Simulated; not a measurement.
**Settings and field gradients in Rb3PbCl5**

Cell: a COD entry.

Space group Pnma (No. 62); a = 8.6350, b = 15.7311, c = 8.3887 Å.

```
site  Wyckoff  site symmetry       x       y       z
 Rb1       8d              1  0.2618  0.4544  0.9643
 Rb9       4c            .m.  0.9235  0.2500  0.8564
  Pb       4c            .m.  0.0705  0.2500  0.3566
Cl17       8d              1  0.3894  0.6220  0.1391
Cl25       8d              1  0.9511  0.3896  0.1772
Cl33       4c            .m.  0.2718  0.2500  0.9998
```

One atom of each set is listed.

Reference run. Computed with an electronic-structure code: DFT, PBE, plane waves and PAW, scalar-relativistic, 420 eV cutoff, Γ-centred 4×2×4 k-points, Fermi–Dirac smearing 0.02 eV.

It gives V_zz (10²¹ V/m²) Cl33 7.85 (η 0.37), Pb 5.61 (η 0.47), Rb1 3.03 (η 0.96), among others. Each of these runs changes the input as listed (caps on SCF iterations aside):

A. kpoints.mp_grid.grid: [4, 2, 4] → [3, 2, 3]; scf.convergence.dr2_threshold: not typed → 1e-09
B. scf.convergence.dr2_threshold: not typed → 1e-11; hamiltonian.xc: pbe → rpbe

**Question.** Which of these changes matter for the gradients?

**Answer.** 

| run | Cl33 V_zz (η) | Pb V_zz (η) | Rb1 V_zz (η) | largest change of a gradient tensor, all atoms | note |
| --- | --- | --- | --- | --- | --- |
| A | 7.85 (0.37) | 5.61 (0.47) | 3.03 (0.96) | 0.00 | converged; mesh coarser than the reference's |
| B | 7.89 (0.37) | 5.62 (0.46) | 3.13 (0.92) | 0.16 | converged; another functional |

Run B moves them most, on Pb (V_zz from 5.61 to 5.62); against its own size the tensor moves most on Rb9 among sites above 0.3 (by 0.08, V_zz from -0.73 to -0.79).

Run B changes scf.convergence.dr2_threshold, hamiltonian.xc together, so the table can't tell their shares apart.

On the reference run: The largest force is 0.6 eV/Å, so the atoms aren't at the calculated equilibrium and relaxing them would move these values. Spin–orbit coupling is left out, which by the program's warning shifts gradients at and beside heavy atoms such as Pb by some per cent, and by up to a factor of two.

Time and hardware: 3 timed runs behind this (inputs of 36 atoms) needed 67 s to 2.7 min of wall time each, on 4 threads of Arm Neoverse V1. Launch command: `dft run input.yaml --threads 4 --pin off --max-ram 8192MiB --backend cpu --events-out ev --progress --plain --runs-dir out`. The hosts were shared, so the times are rough. The program was a development build.
